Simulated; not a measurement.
A point defect in BP

These are results of DFT PBE, scalar-relativistic, plane waves, PAW, not measurements. (420 eV cutoff, 2×2×2 k-mesh, shifted by half a step, Gaussian smearing of 0.01 eV, collinear spin in charge 0, +2 alone)

Host crystal, relaxed:

```xyz
4
Lattice="3.1997 0.0000 0.0000 -1.5999 2.7711 0.0000 0.0000 0.0000 5.3056" Properties=species:S:1:pos:R:3 pbc="T T T"
B     1.5999    0.9237    2.6548
B     0.0000    1.8474    0.0020
P     1.5999    0.9237    4.6404
P     0.0000    1.8474    1.9876
```

Supercell of 36 atoms, rows in host cell vectors: 1 -1 1; 1 2 1; -2 -1 1. Atoms relax at the host's cell from a start displaced at random by 0.06 Å near the defect, so other minima may exist. The cell is small, so energies carry finite-size errors of tenths of an eV. The host's Kohn–Sham gap is 1.08 eV. Atoms are taken from and returned to the elements' standard states. Charged cells are corrected for image charges with the computed static dielectric tensor (mean 9.2) and aligned with the host's potential at far atoms (alignment terms reach 0.74 eV; the program doubts the alignment in some charges, where it is up to 0.74 eV). No band-filling term is added, and the Fermi level counts from the host's valence band top.

Starting moments were lost in some runs.

The defect is an interstitial at (0.000, 0.000, 0.167) of the host cell.

| charge | E_f at the valence band top (eV) | over the neutral state (eV) | moment (μB) | largest move (Å) | atoms near the site |
| --- | --- | --- | --- | --- | --- |
| +3 | 9.48 | 2.12 | 0.00 | 1.99 | 1 B at 1.85 Å, 1 B at 2.09 Å, 1 P at 2.10 Å, 1 B at 2.13 Å, 1 P at 2.34 Å |
| +2 | 8.08 | 0.72 | 0.00 | 2.00 | 1 B at 1.84 Å, 1 P at 2.09 Å, 1 B at 2.10 Å, 1 B at 2.15 Å, 1 P at 2.33 Å |
| +1 | 7.05 | -0.31 | 0.00 | 2.04 | 1 B at 1.87 Å, 1 B at 2.06 Å, 1 P at 2.06 Å, 1 B at 2.13 Å, 1 P at 2.37 Å |
| 0 | 7.36 | 0.00 | 0.00 | 1.63 | 1 B at 1.84 Å, 1 B at 1.96 Å, 1 P at 2.02 Å, 1 P at 2.33 Å, 1 P at 2.48 Å, 1 B at 2.60 Å, 1 B at 2.64 Å, 1 B at 2.99 Å |

Among the charges computed the stable one is +1 at the valence band top, changing to 0 at 0.31 eV. In charge +3, +2 the extra carrier would gain by moving to a band edge of the host, so it isn't bound in the gap. In charge +3, +2, 0 the cell has partly filled bands: a level of the defect may be part filled, the carrier may sit in the host's bands, or levels may cross between the k points, so transitions that involve it are doubtful. Other sites of the defect weren't tried.

Q: Which element is it? Judge by the nearest distance in charge 0 and covalent radii.
A. Li
B. Ca
C. P
D. Al
E. Cr

A: C. The nearest neighbour is B at 1.84 Å, and the summed covalent radii with B are 2.05 Å for Al, 2.60 Å for Ca, 2.23 Å for Cr, 2.12 Å for Li, 1.91 Å for P, so P fits best. Bonds can miss such sums by a tenth of an ångström or more.

This wurtzite form isn't the usual stable structure of the compound.

Timing: 7 of the runs behind this (inputs of 4 to 37 atoms) took 0.82 s to 11 min of wall time each (median 56 s), on 1 to 8 threads of Arm Neoverse V1 or Intel Xeon at 2.5 GHz (Skylake/Cascade Lake), where recorded. Among them: PBE single point (36 atoms), 3.5 s on 4 threads; PBE relaxation (4 runs, 37 atoms), 56 s to 11 min each on 4 threads. Launch command of the longest: `dft run input.yaml --threads 4 --pin off --max-ram 10240MiB --backend cpu --events-out ev --progress --plain --runs-dir out`. The times give a sense of scale, and aren't a controlled comparison. Some machines were shared, and the program was a development build.
